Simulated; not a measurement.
# CuCl2 (P4/mmm): a series of runs

One crystal, CuCl2, is run at these levels: r2SCAN+U; tasks: relaxation of cell and atoms.

All numbers are computed with an electronic-structure code; they aren't measurements. Logs are shortened: lines on timing, memory, paths and dates and some standing lists are left out, and cuts for length are marked.

### Step 1. The crystal as given

The structure is tetragonal, space group P4/mmm (No. 123). Conventional cell: a = 4.521 Å, b = 4.521 Å, c = 4.318 Å, α = 90.00°, β = 90.00°, γ = 90.00°. Around Cu (site symmetry 4/mmm) lie 4 Cl at 2.26 Å. Cl (site symmetry mmm) has 2 Cu at 2.26 Å as nearest neighbours.

Measurements of this composition are mostly on another form, of space group No. 12.

### Step 2. Relaxation of cell and atoms, r2SCAN+U

Contents of input.yaml:

```yaml
crystal:
  lattice:
    - [4.520648, 0.0, 0.0]
    - [0.0, 4.520648, 0.0]
    - [0.0, 0.0, 4.317712]
  atoms:
    - { symbol: Cu, position: [0.0, 0.0, 0.0] }
    - { symbol: Cl, position: [0.0, 0.5, 0.0] }
    - { symbol: Cl, position: [0.5, 0.0, 0.0] }
hamiltonian:
  xc: r2scan
  pseudopotentials: { kind: paw }
  hubbard: { sites: [{ species: Cu, l: d, u_eff: 2.0 }] }
kpoints:
  mp_grid: { grid: [6, 6, 6] }
scf:
  occupations: { method: fermi_dirac, width: 0.05 }
output:
  forces: true
  stress: true
  eigenvalues: true
  write_density: true
  write_potential: true
  elf: true
  volumetric_format: npy
relax:
  f_tol: 0.01
  max_steps: 40
  cell: { stress_tol: 0.05 }
```

Potentials or basis: built-in PAW.

Command:

```console
> dft run input.yaml --threads 2 --pin off --max-ram 5632MiB --backend cpu --events-out ev --progress --plain --runs-dir out
```

The program printed:

```text
Warning: RAYON_NUM_THREADS=2 ignored (pool sized by the plan → 2); use --threads N
Cu: projections on atomic orbitals take those of the free atom [Ne] 3s2 3p6 3d10 4s1, of charge +0.00 (hamiltonian.pseudopotentials.projection_atoms); the dataset's partial waves leave at most 2.0e-6 of an orbital's norm unspanned inside its sphere
Cl: projections on atomic orbitals take those of the free atom [Ne] 3s2 3p5, of charge +0.00 (hamiltonian.pseudopotentials.projection_atoms); the dataset's partial waves leave at most 2.1e-7 of an orbital's norm unspanned inside its sphere
Engine: dft, aarch64-unknown-linux-gnu
Pseudopotentials: kind: paw
Pseudopotential: Cu, paw, valence charge 19, recommended cutoff 500 eV (meta_gga), Cu.paw
Pseudopotential: Cl, paw, valence charge 7, recommended cutoff 500 eV (meta_gga), Cl.paw
Functional definition: r2SCAN
  parameter k0 = 0.174
  parameter k1 = 0.065
  parameter a1 = 4.9479
  exchange = r2scan_x(k0 = k0, k1 = k1, a1 = a1)
  correlation = r2scan_c
Crystal: 3 atoms, lattice volume = 88.238 Å³
Basis set: ecut = 500 eV, 2243 PW (Γ), exchange–correlation on 144×144×128 points (64 copies of the dense FFT grid, shifted against one another)
Bands: 21, of which v1, the nominal top of the filled ones, is band 17 counted from 1 (16 counted from 0)
Symmetry: 16 space group operations
Space group: P4/mmm (ITA 123), of the structure as read, at distance tolerance 4.5e-5 Å
k-points: 40 of 216
Non-local potential: Cu, projectors of the file, l = 0: 3, l = 1: 2, l = 2: 3, l = 3: 1
Non-local potential: Cl, projectors of the file, l = 0: 2, l = 1: 2, l = 2: 2
PAW form: soft (Blöchl's): semilocal exchange-correlation on the pseudo side does not see the compensation charge
PAW frozen core: Cu, regenerated for the run's functional (the file was generated under x = pbe(κ = 0.804, μ = 0.2195149727645171), c = pbe(β = 0.06672455060314922))
PAW frozen core: Cl, regenerated for the run's functional (the file was generated under x = pbe(κ = 0.804, μ = 0.2195149727645171), c = pbe(β = 0.06672455060314922))
PAW one-centre angular grid: Cu, 590 points (default); XC on 160 Gauss nodes
PAW one-centre angular grid: Cl, 302 points (default); XC on 160 Gauss nodes
Initial density: superposition of atomic densities (chi_scale 0.1, normalization cell, long waves of neutral atoms under a Hubbard term (reshape's long-wave potential 0.02 eV rms, cloud 2.34 Å wide))
Initial wavefunctions: pseudopotential atomic-orbital guess
Functional: x = r2scan, c = r2scan; τ floored in thin density (d = 2e-4 eV/Å³)
SCF iter   1: F=—  HF=-8800.442073 eV  |F-HF|=—  |Δ(HF+E_count)|=         —  Δρ=9.23e-2  dr2=6.12e0  dr2_τ=2.31e-2  ethr=3.10e-3  ⟨swp⟩=5.9  Hψ=4023  notcnv=0
preconditioner: auto → LDOS  [insulator: Δε(μ)=0.400 eV  Ē_g=12.672 eV  σ=0.050 eV  W_gap=0.58  n_scr=18 (ndim 8)  ℏωp=19.8 eV  f_vac=0.297  D(μ)=2.96/eV (n_scr^D=26)  ε∞_Penn≈3.4  β→1.0]
SCF iter   2: F=—  HF=-8815.897584 eV  |F-HF|=—  |Δ(HF+E_count)|=    1.55e1  Δρ=4.64e-1  dr2=1.31e2  dr2_τ=6.06e-1  ethr=3.10e-3  ⟨swp⟩=4.3  Hψ=2710  notcnv=0  defer=3  recentre
SCF iter   3: F=—  HF=-8799.355629 eV  |F-HF|=—  |Δ(HF+E_count)|=    1.65e1  Δρ=3.90e-2  dr2=1.24e0  dr2_τ=1.56e-2  ethr=3.10e-3  ⟨swp⟩=3.9  Hψ=2861  notcnv=0  defer=1
SCF iter   4: F=—  HF=-8799.308549 eV  |F-HF|=—  |Δ(HF+E_count)|=   4.71e-2  Δρ=3.34e-2  dr2=6.86e-1  dr2_τ=8.42e-3  ethr=3.10e-3  ⟨swp⟩=2.5  Hψ=1566  notcnv=0  defer=4
SCF iter   5: F=—  HF=-8799.281853 eV  |F-HF|=—  |Δ(HF+E_count)|=   2.67e-2  Δρ=2.65e-2  dr2=4.41e-1  dr2_τ=2.99e-3  ethr=2.08e-3  ⟨swp⟩=2.0  Hψ=1324  notcnv=0  defer=4
SCF iter   6: F=—  HF=-8799.221696 eV  |F-HF|=—  |Δ(HF+E_count)|=   6.02e-2  Δρ=4.50e-3  dr2=1.36e-2  dr2_τ=9.29e-4  ethr=1.34e-3  ⟨swp⟩=2.2  Hψ=1283  notcnv=0  defer=4
SCF iter   7: F=—  HF=-8799.224386 eV  |F-HF|=—  |Δ(HF+E_count)|=   2.69e-3  Δρ=5.35e-3  dr2=1.71e-2  dr2_τ=2.32e-4  ethr=4.11e-5  ⟨swp⟩=2.1  Hψ=1639  notcnv=0  defer=4
SCF iter   8: F=—  HF=-8799.222285 eV  |F-HF|=—  |Δ(HF+E_count)|=   2.10e-3  Δρ=9.44e-4  dr2=4.09e-4  dr2_τ=3.01e-5  ethr=4.11e-5  ⟨swp⟩=2.2  Hψ=1338  notcnv=0  defer=4
SCF iter   9: F=—  HF=-8799.222285 eV  |F-HF|=—  |Δ(HF+E_count)|=   3.41e-9  Δρ=4.77e-4  dr2=1.45e-4  dr2_τ=5.23e-6  ethr=1.24e-6  ⟨swp⟩=2.0  Hψ=1259  notcnv=0  defer=4
SCF iter  10: F=—  HF=-8799.222276 eV  |F-HF|=—  |Δ(HF+E_count)|=   8.86e-6  Δρ=1.08e-4  dr2=4.71e-6  dr2_τ=4.70e-7  ethr=4.40e-7  ⟨swp⟩=1.0  Hψ=836  notcnv=0  defer=4
SCF iter  11: F=—  HF=-8799.222282 eV  |F-HF|=—  |Δ(HF+E_count)|=   6.70e-6  Δρ=3.37e-5  dr2=2.71e-7  dr2_τ=5.42e-8  ethr=1.43e-8  ⟨swp⟩=2.0  Hψ=1336  notcnv=0  defer=4
SCF iter  12: F=-8799.222283 eV  HF=-8799.222283 eV  |F-HF|=4.09e-8  |Δ(HF+E_count)|=   1.67e-7  Δρ=1.45e-5  dr2=6.60e-8  dr2_τ=4.65e-9  ethr=3.03e-10  ⟨swp⟩=9.9  Hψ=6201  notcnv=0
SCF 1 converged in 12 iterations: F = -8799.222283 eV  dr2 = 6.60e-8
[... 78 lines left out ...]
SCF iter   4: F=—  HF=-8799.232224 eV  |F-HF|=—  |Δ(HF+E_count)|=   6.22e-6  Δρ=7.91e-5  dr2=2.44e-6  dr2_τ=1.15e-7  ethr=3.47e-8  ⟨swp⟩=1.3  Hψ=854  notcnv=0
SCF iter   5: F=—  HF=-8799.232221 eV  |F-HF|=—  |Δ(HF+E_count)|=   2.35e-6  Δρ=6.16e-5  dr2=1.37e-6  dr2_τ=3.10e-8  ethr=7.41e-9  ⟨swp⟩=2.0  Hψ=1191  notcnv=0
SCF iter   6: F=—  HF=-8799.232221 eV  |F-HF|=—  |Δ(HF+E_count)|=   9.42e-8  Δρ=1.83e-5  dr2=1.26e-7  dr2_τ=9.05e-9  ethr=4.15e-9  ⟨swp⟩=2.0  Hψ=1151  notcnv=0
SCF iter   7: F=—  HF=-8799.232221 eV  |F-HF|=—  |Δ(HF+E_count)|=   2.66e-8  Δρ=1.55e-5  dr2=1.35e-7  dr2_τ=4.53e-9  ethr=3.82e-10  ⟨swp⟩=1.4  Hψ=1080  notcnv=0
SCF iter   8: F=—  HF=-8799.232221 eV  |F-HF|=—  |Δ(HF+E_count)|=   1.56e-8  Δρ=3.69e-6  dr2=4.14e-9  dr2_τ=5.05e-10  ethr=3.82e-10  ⟨swp⟩=2.2  Hψ=1244  notcnv=0
SCF iter   9: F=—  HF=-8799.232221 eV  |F-HF|=—  |Δ(HF+E_count)|=   1.69e-9  Δρ=2.67e-6  dr2=4.35e-9  dr2_τ=9.13e-11  ethr=1.25e-11  ⟨swp⟩=2.0  Hψ=1291  notcnv=0
SCF iter  10: F=—  HF=-8799.232221 eV  |F-HF|=—  |Δ(HF+E_count)|=  8.55e-11  Δρ=6.38e-7  dr2=2.33e-10  dr2_τ=6.58e-12  ethr=1.25e-11  ⟨swp⟩=1.0  Hψ=840  notcnv=0
SCF iter  11: F=-8799.232221 eV  HF=-8799.232221 eV  |F-HF|=3.64e-12  |Δ(HF+E_count)|=  1.27e-11  Δρ=1.31e-7  dr2=5.95e-12  dr2_τ=7.10e-13  ethr=1.00e-12  ⟨swp⟩=5.0  Hψ=4253  notcnv=0
SCF 7 converged in 11 iterations: F = -8799.232221 eV  dr2 = 5.95e-12
relax step   7: F+E_penalty+E_count = -8799.23222120 eV  Δ(F+E_penalty+E_count) = +3.609e-5 eV  max|allowed force component| = 1.906e-30 eV/Å  Δτ_max = 0.0000 Å  P = +0.007 GPa  Ω = 80.687 Å³  energy of the carried Pulay correction = +1.289e-3 eV  (11 SCF iters, accepted)
Basis set: ecut = 500 eV, 2067 PW (Γ), exchange–correlation on 144×144×120 points (64 copies of the dense FFT grid, shifted against one another)
Initial wavefunctions: pseudopotential atomic-orbital guess (no wavefunctions were taken with the density)
iter 1 solved again at ethr=2.11e-7 eV; its pass at ethr=3.10e-3 eV (dr2=6.97e-5 eV) is discarded
SCF iter   1: F=—  HF=-8799.231280 eV  |F-HF|=—  |Δ(HF+E_count)|=         —  Δρ=1.04e-4  dr2=1.59e-6  dr2_τ=5.01e-6  ethr=2.11e-7  ⟨swp⟩=3.0  Hψ=6385  notcnv=0
preconditioner: auto → LDOS  [metal: Δε(μ)=0.019 eV  Ē_g=11.796 eV  σ=0.050 eV  W_gap=0.09  n_scr=18 (ndim 8)  ℏωp=20.7 eV  f_vac=0.271  D(μ)=3.61/eV (n_scr^D=30)  β→1.0]
SCF iter   2: F=—  HF=-8799.231291 eV  |F-HF|=—  |Δ(HF+E_count)|=   1.15e-5  Δρ=2.40e-4  dr2=3.43e-5  dr2_τ=2.73e-7  ethr=4.81e-9  ⟨swp⟩=2.0  Hψ=1504  notcnv=0
SCF iter   3: F=—  HF=-8799.231295 eV  |F-HF|=—  |Δ(HF+E_count)|=   3.56e-6  Δρ=3.20e-4  dr2=4.92e-5  dr2_τ=8.07e-7  ethr=4.81e-9  ⟨swp⟩=3.4  Hψ=1799  notcnv=0
SCF iter   4: F=—  HF=-8799.231287 eV  |F-HF|=—  |Δ(HF+E_count)|=   7.88e-6  Δρ=2.31e-5  dr2=1.08e-7  dr2_τ=2.36e-8  ethr=4.81e-9  ⟨swp⟩=2.0  Hψ=1489  notcnv=0
SCF iter   5: F=—  HF=-8799.231287 eV  |F-HF|=—  |Δ(HF+E_count)|=   2.84e-7  Δρ=1.02e-5  dr2=3.49e-8  dr2_τ=4.72e-9  ethr=3.26e-10  ⟨swp⟩=2.0  Hψ=1483  notcnv=0
SCF iter   6: F=—  HF=-8799.231287 eV  |F-HF|=—  |Δ(HF+E_count)|=   2.07e-8  Δρ=2.85e-6  dr2=3.59e-9  dr2_τ=2.62e-10  ethr=1.06e-10  ⟨swp⟩=2.0  Hψ=1322  notcnv=0
SCF iter   7: F=—  HF=-8799.231287 eV  |F-HF|=—  |Δ(HF+E_count)|=   1.23e-9  Δρ=9.27e-7  dr2=4.08e-10  dr2_τ=1.94e-11  ethr=1.09e-11  ⟨swp⟩=2.1  Hψ=1246  notcnv=0
SCF iter   8: F=—  HF=-8799.231287 eV  |F-HF|=—  |Δ(HF+E_count)|=  2.00e-11  Δρ=3.51e-7  dr2=4.48e-11  dr2_τ=2.55e-12  ethr=1.24e-12  ⟨swp⟩=1.0  Hψ=840  notcnv=0
SCF iter   9: F=-8799.231287 eV  HF=-8799.231287 eV  |F-HF|=0.00e0  |Δ(HF+E_count)|=  3.64e-12  Δρ=1.17e-7  dr2=2.82e-12  dr2_τ=3.94e-13  ethr=1.00e-12  ⟨swp⟩=5.1  Hψ=3482  notcnv=0
SCF 8 converged in 9 iterations: F = -8799.231287 eV  dr2 = 2.82e-12
relax step   8: F+E_penalty+E_count = -8799.23128733 eV  Δ(F+E_penalty+E_count) = +9.339e-4 eV  max|allowed force component| = 2.314e-28 eV/Å  Δτ_max = 0.0000 Å  P = -0.003 GPa  Ω = 80.687 Å³  stress off target by 1.64e-2 GPa  SCF on the basis re-selected at this cell (its energy is not comparable with the rows above)  (9 SCF iters)
basis re-selected at this cell: Δ(F+E_penalty+E_count) = +9.339e-4 eV, ΔP = -0.010 GPa vs the last step (what re-selecting the basis moved, of the pressure what is left beyond the Pulay correction that the steps carried, after the strain that the cell walked since its last selection, with what the two solves' SCF thresholds leave and, on support functions, any second-order correction that the steps lacked; it is no measure of the basis error at this ecutwfc). The dense FFT grid was sized anew with the basis: this SCF ran on 36×36×30 points, the steps before it on 36×36×32, so part of this shift can come from that change (see relax.cell in the input reference). This SCF's stress stands 1.64e-2 GPa from its target on what of the cell is left free (relax.cell.stress_tol is 5.00e-2 GPa) and its largest allowed force component is 2.31e-28 eV/Å (relax.f_tol is 1.00e-2 eV/Å): within both
SCF converged after 9 iterations
Free energy (F): -8799.231287 eV
Harris-Foulkes:  -8799.231287 eV  (|F-HF|=0.00e0)
Internal energy: -8799.204391 eV  (E = F + TS)
E sigma→0 (E₀):  -8799.217839 eV
Entropy (-TS):   -0.026896 eV (-8.965 meV/atom)
Fermi energy:    1.458401 eV
--- Per-component energies (eV) ---
  E_band       = -720.338046
  E_kinetic    = 618.146172
  E_local      = -7302.910397  (includes V_loc(G=0)·N_el)
  E_nonlocal   = 459.968099
  E_hartree    = 3185.772897
  E_xc         = -288.396860
  E_vxc        = -388.512067  (∫ρ·V_xc dr)
  E_hubbard    = 0.350699  (on-site DFT+U / exact-exchange correction)
  E_vhub       = -8.878519  (the Hubbard potential's part of the band-sum identity)
  E_paw        = -3016.962800  (= ΣΔE_a)
  E_vpaw       = -492.303839  (= ΣTr[D̂ρ^β])
  E_aug_tail   = 0.000217  (compensation charges beyond the density's cutoff)
  E_vtau       = 22.606561  (kinetic-family band-sum trace: ∫τ·v_τ [+ j·A + Jᵃ·Aᵃ] dr)
  E_ewald      = -2454.598497
  E_core_change = -0.573922  (= ΣΔE_core)
  E_smearing   = -0.026896  (= −TS)
  E_closure    = -0.000000  (closes the sum)
  Σ components = -8799.231287   (vs F -8799.231287, Δ=0.00e0)
--- Forces (eV/Å), atoms counted from 1 ---
  atom   1  Cu    -0.00000000     0.00000000     0.00000000
  atom   2  Cl     0.00000000    -0.00000000     0.00000000
  atom   3  Cl    -0.00000000     0.00000000     0.00000000
  max |Σ_I F_I| component: 8.84e-29 eV/Å
--- Stress (GPa, compression-positive) ---
        0.003293       0.000000       0.000000
        0.000000       0.003293       0.000000
        0.000000       0.000000      -0.016368
  P = ⅓ Tr σ = -0.0033 GPa (-0.033 kbar)
--- Band table (eV; the first three rows and the last of 40) ---
  k-point 0: bands = ["-113.8343", "-69.8390", "-69.8390", "-69.3550", "-13.9478", "-12.7683", "-2.5867", "-2.5867", "-1.5579", "-1.0698", "-1.0698", "-0.9292", "-0.5830", "-0.4939", "0.6490", "0.6764", "0.6764", "4.6415", "8.3578", "11.5716", "12.3030"]
  k-point 1: bands = ["-113.8343", "-69.8390", "-69.8390", "-69.3550", "-13.9271", "-12.7536", "-2.5599", "-2.5599", "-1.5563", "-1.0825", "-1.0825", "-1.0084", "-0.6674", "-0.5823", "0.4916", "0.6917", "0.6917", "4.8997", "8.7513", "11.3451", "12.3884"]
  k-point 2: bands = ["-113.8344", "-69.8390", "-69.8390", "-69.3550", "-13.8850", "-12.7240", "-2.5043", "-2.5043", "-1.5532", "-1.3777", "-1.1098", "-1.1098", "-0.7345", "-0.5801", "0.1945", "0.7226", "0.7226", "5.4729", "9.1308", "10.9091", "11.5839"]
  k-point 39: bands = ["-113.8343", "-69.8391", "-69.8391", "-69.3550", "-13.0964", "-13.0964", "-4.7386", "-3.2733", "-2.8813", "-1.9235", "-1.9235", "-0.3715", "0.0243", "0.4909", "0.4909", "1.6648", "3.3669", "5.7617", "9.3483", "11.1144", "11.1144"]
Occupation matrices written to <dir>
--- Relaxed structure (7 steps of the walk, 7 accepted, 1 SCFs on fresh bases) ---
  F+E_penalty+E_count = -8799.23128733 eV   max|allowed force component| = 2.314e-28 eV/Å   (the final SCF, on the basis selected at the relaxed cell)
  cell:  # Å, volume = 80.6873 Å³
    - [4.49623428403874, 0.0, 0.0]
    - [0.0, 4.49623428403874, 0.0]
    - [0.0, 0.0, 3.9912345141916226]
  atoms:
    - { symbol: Cu, position: [1.3272687893521525e-35, 3.542879368168825e-36, 0.0] }
    - { symbol: Cl, position: [-2.69380178307814e-35, 0.5, 0.0] }
    - { symbol: Cl, position: [0.5, -1.8852018656311184e-36, 0.0] }
```

Wall time 65 s (2 threads of Arm Neoverse V1, shared host); peak memory 0.64 GiB.

What came out:

| Quantity | Value |
| --- | --- |
| Free energy | -8799.2313 eV |
| Relaxed volume | 26.90 Å³/atom |
| Relaxed cell | a = 4.496 Å, b = 4.496 Å, c = 3.991 Å, α = 90.00°, β = 90.00°, γ = 90.00° |
| Space group after relaxing (to 0.05 Å) | P4/mmm (No. 123) |
| Energy gained by relaxing | 3.0 meV/atom |
| Ionic steps | 8 |
| Pressure after relaxing | 0.0 GPa |
| Band gap on the k mesh | none (metal or under the smearing width) |

Step by step:
```csv
step,energy change (eV),largest force (eV/Å),volume (Å³)
1,0.0000,0.0000,88.24
2,-0.0028,0.0000,87.22
3,-0.0058,0.0000,84.78
4,-0.0073,0.0000,83.26
5,-0.0094,0.0000,79.21
6,-0.0100,0.0000,80.28
7,-0.0099,0.0000,80.69
8,-0.0090,0.0000,80.69
```

Final structure:
```
CELL_PARAMETERS angstrom
4.49623 0.00000 0.00000
0.00000 4.49623 0.00000
0.00000 0.00000 3.99123
ATOMIC_POSITIONS crystal
Cu 0.00000 0.00000 0.00000
Cl 0.00000 0.50000 0.00000
Cl 0.50000 0.00000 0.00000
```

Levels at points of the mesh, in eV from the Fermi level:
```csv
k point,band 15,band 16,band 17,band 18,band 19,band 20
"(0.00, 0.00, 0.00)",-0.81,-0.78,-0.78,3.18,6.90,10.11
"(0.00, 0.00, -0.50)",-1.41,-0.72,-0.72,4.39,7.34,9.72
"(0.00, -0.50, 0.00)",-0.91,-0.82,-0.54,6.44,8.32,9.59
"(0.00, -0.50, -0.50)",-1.00,-0.76,-0.69,5.86,8.24,9.16
"(-0.50, -0.50, 0.00)",-0.52,0.16,1.88,7.88,8.28,8.60
"(-0.50, -0.50, -0.50)",-0.97,0.21,1.91,4.30,7.89,9.66
```

Eigenvalues of the final occupation matrices:
```
  site  spin  trace               eigenvalues
site 1     1   4.79  0.81 0.99 1.00 1.00 1.00
```

Caveat: the plane-wave basis is chosen anew once the cell has moved, so the energies of steps on either side of that aren't comparable; an odd number of electrons without spin polarisation forces a metal; a magnetic or distorted state may lie lower; the run has no spin polarisation; U without spin polarisation on a metal has little footing; the PAW data sets come from PBE, with cores solved anew for the run's functional, which leaves a small shift of forces and pressure.

### Step 3. Relaxation of cell and atoms, r2SCAN+U

input.yaml: that of step 2 with these lines changed.

```diff
@@ -12,3 +12,3 @@
   pseudopotentials: { kind: paw }
-  hubbard: { sites: [{ species: Cu, l: d, u_eff: 2.0 }] }
+  hubbard: { sites: [{ species: Cu, l: d, u_eff: 3.0 }] }
 kpoints:
@@ -21,6 +21,2 @@
   eigenvalues: true
-  write_density: true
-  write_potential: true
-  elf: true
-  volumetric_format: npy
 relax:
```

Potentials or basis: built-in PAW.

Command:

```console
> dft run input.yaml --threads 2 --pin off --max-ram 5632MiB --backend cpu --events-out ev --progress --plain --runs-dir out
```

Wall time 61 s (2 threads of Arm Neoverse V1, shared host); peak memory 0.63 GiB.

The run converged. Its results:

| Item | Value |
| --- | --- |
| Free energy | -8799.0604 eV |
| Relaxed volume | 26.86 Å³/atom |
| Relaxed cell | a = 4.501 Å, b = 4.501 Å, c = 3.978 Å, α = 90.00°, β = 90.00°, γ = 90.00° |
| Space group after relaxing (to 0.05 Å) | P4/mmm (No. 123) |
| Energy gained by relaxing | 2.9 meV/atom |
| Ionic steps | 8 |
| Pressure after relaxing | 0.0 GPa |
| Band gap on the k mesh | none (metal or under the smearing width) |

Step by step:
```tsv
step	energy change (eV)	largest force (eV/Å)	volume (Å³)
1	0.0000	0.0000	88.24
2	-0.0022	0.0000	87.28
3	-0.0058	0.0000	84.25
4	-0.0077	0.0000	82.25
5	-0.0095	0.0000	79.46
6	-0.0098	0.0000	80.30
7	-0.0097	0.0000	80.59
8	-0.0088	0.0000	80.59
```

Final structure:
```
Cu Cl
1.0
     4.50078    0.00000    0.00000
     0.00000    4.50078    0.00000
     0.00000    0.00000    3.97824
Cu Cl
1 2
Cartesian
  0.0000 0.0000 0.0000
  0.0000 2.2504 0.0000
  2.2504 0.0000 0.0000
```

Levels at points of the mesh, in eV from the Fermi level:
| k point | band 13 | band 14 | band 15 | band 16 | band 17 | band 18 | band 19 | band 20 | band 21 |
| --- | --- | --- | --- | --- | --- | --- | --- | --- | --- |
| (0.00, 0.00, 0.00) | -2.14 | -1.89 | -0.76 | -0.75 | -0.75 | 3.26 | 6.97 | 10.16 | 10.91 |
| (0.00, 0.00, -0.50) | -2.45 | -2.14 | -1.37 | -0.69 | -0.69 | 4.49 | 7.41 | 9.78 | 9.78 |
| (0.00, -0.50, 0.00) | -1.76 | -1.35 | -0.95 | -0.85 | -0.56 | 6.51 | 8.38 | 9.72 | 10.02 |
| (0.00, -0.50, -0.50) | -2.25 | -1.63 | -1.07 | -0.78 | -0.73 | 5.93 | 8.32 | 9.21 | 10.92 |
| (-0.50, -0.50, 0.00) | -1.60 | -0.54 | -0.54 | 0.18 | 1.88 | 8.01 | 8.35 | 8.66 | 8.66 |
| (-0.50, -0.50, -0.50) | -1.52 | -1.03 | -1.03 | 0.23 | 1.90 | 4.38 | 7.93 | 9.73 | 9.73 |

Eigenvalues of the final occupation matrices:
```tsv
site	spin	trace	eigenvalues
site 1	1	4.80	0.83 0.99 1.00 1.00 1.00
```

Caveat: the plane-wave basis is chosen anew once the cell has moved, so the energies of steps on either side of that aren't comparable; an odd number of electrons without spin polarisation forces a metal; a magnetic or distorted state may lie lower; the run has no spin polarisation; U without spin polarisation on a metal has little footing; the PAW data sets come from PBE, with cores solved anew for the run's functional, which leaves a small shift of forces and pressure.

(Continued in part 2 of 2.)
